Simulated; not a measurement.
# Sr2ZnN2: the cost of one run

Computed with an electronic-structure code (DFT PBEsol, scalar-relativistic, plane waves, PAW, unless a step's input says otherwise).

### Step 1. The starting structure

It takes space group I4/mmm (No. 139, tetragonal). The conventional cell has a = 3.857 Å, b = 3.857 Å, c = 12.935 Å, α = 90.00°, β = 90.00°, γ = 90.00°. Sr (site symmetry 4mm) has 5 N at 2.54 to 2.73 Å as nearest neighbours. Zn (site symmetry 4/mmm) is surrounded by 2 N at 1.87 Å. 

Structure file:

```cif
data_structure
_symmetry_space_group_name_H-M 'I4/mmm'
_symmetry_Int_Tables_number 139
_cell_length_a 3.8568
_cell_length_b 3.8568
_cell_length_c 12.9350
_cell_angle_alpha 90.000
_cell_angle_beta 90.000
_cell_angle_gamma 90.000
_cell_volume 192.41
loop_
_atom_site_label
_atom_site_type_symbol
_atom_site_symmetry_multiplicity
_atom_site_Wyckoff_symbol
_atom_site_fract_x
_atom_site_fract_y
_atom_site_fract_z
_atom_site_occupancy
Sr1 Sr 4 e 0.00000 0.00000 0.34090 1
Zn1 Zn 2 a 0.00000 0.00000 0.00000 1
N1 N 4 e 0.00000 0.00000 0.14490 1
```

Source of the structure: the Crystallography Open Database.

### Step 2. A first look at the start

File input.yaml:

```yaml
crystal:
  lattice:
    - [-1.9284, 1.9284, 6.4675]
    - [1.9284, -1.9284, 6.4675]
    - [1.9284, 1.9284, -6.4675]
  atoms:
    - { symbol: Sr, position: [0.3409, 0.3409, 0.0] }
    - { symbol: Sr, position: [0.6591, 0.6591, 0.0] }
    - { symbol: Zn, position: [0.0, 0.0, 0.0] }
    - { symbol: "N", position: [0.1449, 0.1449, 0.0] }
    - { symbol: "N", position: [0.8551, 0.8551, 0.0] }
basis:
  ecutwfc: 420
kpoints:
  mp_grid: { grid: [6, 6, 6] }
hamiltonian:
  xc: pbesol
scf:
  occupations: { method: gaussian, width: 0.1 }
output:
  forces: true
  stress: true
  eigenvalues: true
```

What time and memory should one allow on 1 thread of an Arm CPU, shared host?

About 4.7 s, with a peak of 0.36 GiB.
